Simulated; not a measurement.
Molecular dynamics of SnS2

Input:

```yaml
accuracy: low
crystal:
  lattice:
    - [-3.792913, -6.569517, 0.0]
    - [5.689369, -3.284759, 0.0]
    - [0.0, 0.0, 6.429899]
  atoms:
    - { symbol: Sn, position: [0.75, 0.5, 0.0] }
    - { symbol: S, position: [0.5, 0.3333333, 0.2346535] }
    - { symbol: S, position: [0.5, 0.6666667, 0.7653465] }
    - { symbol: Sn, position: [0.5, 0.0, 0.0] }
    - { symbol: S, position: [0.25, 0.8333333, 0.2346535] }
    - { symbol: S, position: [0.25, 0.1666667, 0.7653465] }
    - { symbol: Sn, position: [0.25, 0.5, 0.0] }
    - { symbol: S, position: [0.0, 0.3333333, 0.2346535] }
    - { symbol: S, position: [0.0, 0.6666667, 0.7653465] }
    - { symbol: Sn, position: [0.0, 0.0, 0.0] }
    - { symbol: S, position: [0.75, 0.8333333, 0.2346535] }
    - { symbol: S, position: [0.75, 0.1666667, 0.7653465] }
basis:
  ecutwfc: 420.0
kpoints:
  mp_grid: { grid: [2, 2, 2] }
hamiltonian:
  xc: pbe
scf:
  occupations: { method: fermi_dirac, width: 0.11 }
  lower_state_search: "off"
md:
  timestep: 3.0
  n_steps: 70
  ensemble: nvt_langevin
  temperature: 1300.0
  initial_velocities: maxwell_boltzmann
  seed: 410933
  friction: 0.02
```

Run as:

```bash
$ dft run input.yaml --threads 1 --pin off --max-ram 3072MiB --backend cpu --events-out ev --progress --plain --runs-dir out
```

It starts from an unrelaxed structure (largest force component 0.57 eV/Å).

Output, in part (step lines):

```
md step     0: t =     0.00 fs  T =  1191.7 K  F+E_penalty+E_count = -31317.52192277 eV  E_kin = 1.848418 eV  (8 SCF iters)
md step     1: t =     3.00 fs  T =  1298.4 K  F+E_penalty+E_count = -31317.55015847 eV  E_kin = 2.014046 eV  (8 SCF iters)
md step     2: t =     6.00 fs  T =  1325.5 K  F+E_penalty+E_count = -31317.53302227 eV  E_kin = 2.055984 eV  (8 SCF iters)
md step     3: t =     9.00 fs  T =  1146.9 K  F+E_penalty+E_count = -31317.46601043 eV  E_kin = 1.779036 eV  (8 SCF iters)
md step     4: t =    12.00 fs  T =   779.2 K  F+E_penalty+E_count = -31317.37015522 eV  E_kin = 1.208686 eV  (8 SCF iters)
md step     5: t =    15.00 fs  T =   966.0 K  F+E_penalty+E_count = -31317.25514832 eV  E_kin = 1.498334 eV  (7 SCF iters)
md step     6: t =    18.00 fs  T =   807.9 K  F+E_penalty+E_count = -31317.12710019 eV  E_kin = 1.253187 eV  (7 SCF iters)
md step     7: t =    21.00 fs  T =  1122.0 K  F+E_penalty+E_count = -31316.98320944 eV  E_kin = 1.740318 eV  (7 SCF iters)
md step     8: t =    24.00 fs  T =  1038.1 K  F+E_penalty+E_count = -31316.80886536 eV  E_kin = 1.610153 eV  (7 SCF iters)
md step     9: t =    27.00 fs  T =   989.8 K  F+E_penalty+E_count = -31316.62029933 eV  E_kin = 1.535362 eV  (7 SCF iters)
md step    10: t =    30.00 fs  T =  1008.6 K  F+E_penalty+E_count = -31316.45439993 eV  E_kin = 1.564475 eV  (9 SCF iters)
md step    11: t =    33.00 fs  T =  1060.9 K  F+E_penalty+E_count = -31316.31428087 eV  E_kin = 1.645525 eV  (7 SCF iters)
md step    12: t =    36.00 fs  T =  1173.2 K  F+E_penalty+E_count = -31316.18071377 eV  E_kin = 1.819768 eV  (7 SCF iters)
md step    13: t =    39.00 fs  T =   957.4 K  F+E_penalty+E_count = -31316.05854603 eV  E_kin = 1.484971 eV  (8 SCF iters)
md step    14: t =    42.00 fs  T =  1082.7 K  F+E_penalty+E_count = -31315.96583327 eV  E_kin = 1.679434 eV  (7 SCF iters)
md step    15: t =    45.00 fs  T =  1095.1 K  F+E_penalty+E_count = -31315.91561366 eV  E_kin = 1.698654 eV  (7 SCF iters)
md step    16: t =    48.00 fs  T =  1127.4 K  F+E_penalty+E_count = -31315.88087921 eV  E_kin = 1.748750 eV  (7 SCF iters)
md step    17: t =    51.00 fs  T =   876.7 K  F+E_penalty+E_count = -31315.85478843 eV  E_kin = 1.359840 eV  (7 SCF iters)
md step    18: t =    54.00 fs  T =  1094.9 K  F+E_penalty+E_count = -31315.84729020 eV  E_kin = 1.698314 eV  (7 SCF iters)
md step    19: t =    57.00 fs  T =  1269.5 K  F+E_penalty+E_count = -31315.85294715 eV  E_kin = 1.969111 eV  (8 SCF iters)
md step    20: t =    60.00 fs  T =  1408.5 K  F+E_penalty+E_count = -31315.87284964 eV  E_kin = 2.184773 eV  (9 SCF iters)
md step    21: t =    63.00 fs  T =  1403.6 K  F+E_penalty+E_count = -31315.89382633 eV  E_kin = 2.177088 eV  (7 SCF iters)
md step    22: t =    66.00 fs  T =  1442.6 K  F+E_penalty+E_count = -31315.90327434 eV  E_kin = 2.237600 eV  (7 SCF iters)
md step    23: t =    69.00 fs  T =  1357.9 K  F+E_penalty+E_count = -31315.90761136 eV  E_kin = 2.106229 eV  (7 SCF iters)
md step    24: t =    72.00 fs  T =  1399.0 K  F+E_penalty+E_count = -31315.92242680 eV  E_kin = 2.169977 eV  (7 SCF iters)
md step    25: t =    75.00 fs  T =  1644.6 K  F+E_penalty+E_count = -31315.94957602 eV  E_kin = 2.550966 eV  (7 SCF iters)
md step    26: t =    78.00 fs  T =  1367.8 K  F+E_penalty+E_count = -31315.95687751 eV  E_kin = 2.121587 eV  (7 SCF iters)
md step    27: t =    81.00 fs  T =  1462.8 K  F+E_penalty+E_count = -31315.94544095 eV  E_kin = 2.268943 eV  (7 SCF iters)
md step    28: t =    84.00 fs  T =  1644.1 K  F+E_penalty+E_count = -31315.92247507 eV  E_kin = 2.550266 eV  (7 SCF iters)
md step    29: t =    87.00 fs  T =  1787.2 K  F+E_penalty+E_count = -31315.86981126 eV  E_kin = 2.772107 eV  (7 SCF iters)
md step    30: t =    90.00 fs  T =  1761.2 K  F+E_penalty+E_count = -31315.76822235 eV  E_kin = 2.731876 eV  (9 SCF iters)
md step    31: t =    93.00 fs  T =  1561.0 K  F+E_penalty+E_count = -31315.61954824 eV  E_kin = 2.421234 eV  (7 SCF iters)
md step    32: t =    96.00 fs  T =  1530.8 K  F+E_penalty+E_count = -31315.45548042 eV  E_kin = 2.374524 eV  (7 SCF iters)
md step    33: t =    99.00 fs  T =  1489.1 K  F+E_penalty+E_count = -31315.27118020 eV  E_kin = 2.309784 eV  (7 SCF iters)
md step    34: t =   102.00 fs  T =  1302.2 K  F+E_penalty+E_count = -31315.07192285 eV  E_kin = 2.019814 eV  (7 SCF iters)
md step    35: t =   105.00 fs  T =  1011.4 K  F+E_penalty+E_count = -31314.90856453 eV  E_kin = 1.568796 eV  (7 SCF iters)
md step    36: t =   108.00 fs  T =   967.9 K  F+E_penalty+E_count = -31314.79622852 eV  E_kin = 1.501303 eV  (6 SCF iters)
md step    37: t =   111.00 fs  T =   974.0 K  F+E_penalty+E_count = -31314.74725449 eV  E_kin = 1.510860 eV  (6 SCF iters)
md step    38: t =   114.00 fs  T =   953.3 K  F+E_penalty+E_count = -31314.78884332 eV  E_kin = 1.478622 eV  (6 SCF iters)
md step    39: t =   117.00 fs  T =   906.6 K  F+E_penalty+E_count = -31314.88549944 eV  E_kin = 1.406260 eV  (6 SCF iters)
md step    40: t =   120.00 fs  T =   876.3 K  F+E_penalty+E_count = -31315.02823616 eV  E_kin = 1.359264 eV  (8 SCF iters)
md step    41: t =   123.00 fs  T =  1312.4 K  F+E_penalty+E_count = -31315.21603258 eV  E_kin = 2.035640 eV  (7 SCF iters)
md step    42: t =   126.00 fs  T =  1479.3 K  F+E_penalty+E_count = -31315.41620728 eV  E_kin = 2.294578 eV  (7 SCF iters)
md step    43: t =   129.00 fs  T =  1229.9 K  F+E_penalty+E_count = -31315.58221827 eV  E_kin = 1.907777 eV  (7 SCF iters)
md step    44: t =   132.00 fs  T =  1368.3 K  F+E_penalty+E_count = -31315.70058070 eV  E_kin = 2.122366 eV  (7 SCF iters)
md step    45: t =   135.00 fs  T =  1492.8 K  F+E_penalty+E_count = -31315.77997407 eV  E_kin = 2.315508 eV  (7 SCF iters)
md step    46: t =   138.00 fs  T =  1468.7 K  F+E_penalty+E_count = -31315.82193741 eV  E_kin = 2.278131 eV  (7 SCF iters)
md step    47: t =   141.00 fs  T =  1561.2 K  F+E_penalty+E_count = -31315.83724945 eV  E_kin = 2.421565 eV  (7 SCF iters)
md step    48: t =   144.00 fs  T =  1699.4 K  F+E_penalty+E_count = -31315.80819369 eV  E_kin = 2.636019 eV  (7 SCF iters)
md step    49: t =   147.00 fs  T =  1598.7 K  F+E_penalty+E_count = -31315.72819546 eV  E_kin = 2.479836 eV  (7 SCF iters)
md step    50: t =   150.00 fs  T =  1523.0 K  F+E_penalty+E_count = -31315.62183723 eV  E_kin = 2.362380 eV  (8 SCF iters)
md step    51: t =   153.00 fs  T =  1446.2 K  F+E_penalty+E_count = -31315.47793282 eV  E_kin = 2.243196 eV  (6 SCF iters)
md step    52: t =   156.00 fs  T =  1440.4 K  F+E_penalty+E_count = -31315.31979700 eV  E_kin = 2.234157 eV  (7 SCF iters)
md step    53: t =   159.00 fs  T =  1453.7 K  F+E_penalty+E_count = -31315.17690869 eV  E_kin = 2.254847 eV  (7 SCF iters)
md step    54: t =   162.00 fs  T =  1308.2 K  F+E_penalty+E_count = -31315.04243834 eV  E_kin = 2.029248 eV  (7 SCF iters)
md step    55: t =   165.00 fs  T =  1400.5 K  F+E_penalty+E_count = -31314.89271658 eV  E_kin = 2.172309 eV  (7 SCF iters)
md step    56: t =   168.00 fs  T =  1283.6 K  F+E_penalty+E_count = -31314.75240810 eV  E_kin = 1.991005 eV  (7 SCF iters)
md step    57: t =   171.00 fs  T =  1244.7 K  F+E_penalty+E_count = -31314.65699930 eV  E_kin = 1.930678 eV  (7 SCF iters)
md step    58: t =   174.00 fs  T =  1282.5 K  F+E_penalty+E_count = -31314.60346866 eV  E_kin = 1.989375 eV  (6 SCF iters)
md step    59: t =   177.00 fs  T =  1448.3 K  F+E_penalty+E_count = -31314.60019066 eV  E_kin = 2.246427 eV  (6 SCF iters)
md step    60: t =   180.00 fs  T =  1342.8 K  F+E_penalty+E_count = -31314.64435514 eV  E_kin = 2.082901 eV  (8 SCF iters)
md step    61: t =   183.00 fs  T =  1152.6 K  F+E_penalty+E_count = -31314.72394166 eV  E_kin = 1.787851 eV  (6 SCF iters)
md step    62: t =   186.00 fs  T =  1250.5 K  F+E_penalty+E_count = -31314.83184656 eV  E_kin = 1.939742 eV  (6 SCF iters)
md step    63: t =   189.00 fs  T =  1419.5 K  F+E_penalty+E_count = -31314.96816882 eV  E_kin = 2.201777 eV  (6 SCF iters)
md step    64: t =   192.00 fs  T =  1517.7 K  F+E_penalty+E_count = -31315.12015949 eV  E_kin = 2.354146 eV  (7 SCF iters)
md step    65: t =   195.00 fs  T =  1745.4 K  F+E_penalty+E_count = -31315.27587224 eV  E_kin = 2.707380 eV  (7 SCF iters)
md step    66: t =   198.00 fs  T =  1677.2 K  F+E_penalty+E_count = -31315.39958734 eV  E_kin = 2.601614 eV  (7 SCF iters)
md step    67: t =   201.00 fs  T =  1571.8 K  F+E_penalty+E_count = -31315.47197753 eV  E_kin = 2.438056 eV  (7 SCF iters)
md step    68: t =   204.00 fs  T =  1321.2 K  F+E_penalty+E_count = -31315.50975989 eV  E_kin = 2.049287 eV  (7 SCF iters)
md step    69: t =   207.00 fs  T =  1354.7 K  F+E_penalty+E_count = -31315.54160182 eV  E_kin = 2.101364 eV  (7 SCF iters)
md step    70: t =   210.00 fs  T =  1312.6 K  F+E_penalty+E_count = -31315.56724679 eV  E_kin = 2.036011 eV  (9 SCF iters)
```

The run went to its last step. A run of 0.21 ps of so small a system gives no equilibrium averages. Limits of this set-up: coarse k mesh, low accuracy level.

Mean squared displacements from the first frame to the last, about the centre of mass: Sn 0.11 Å², S 0.11 Å².

Last frame:

```xyz
12
Lattice="-3.7929 -6.5695 0.0000 5.6894 -3.2848 0.0000 0.0000 0.0000 6.4299" Properties=species:S:1:pos:R:3
Sn -0.171 -6.566 0.197
S 0.039 -4.381 1.225
S 1.800 -5.899 4.796
Sn -1.945 -3.170 -0.241
S 3.752 -4.650 1.322
S -0.098 -2.445 4.438
Sn 1.630 -3.458 -0.447
S 1.558 -1.250 1.540
S 3.813 -1.975 5.020
Sn -0.036 -0.120 0.229
S 1.924 -7.791 1.751
S -1.939 -5.800 4.992
```

The run took 8.1 min on 1 thread of Arm Neoverse V2 (shared host), peak memory 0.66 GiB.
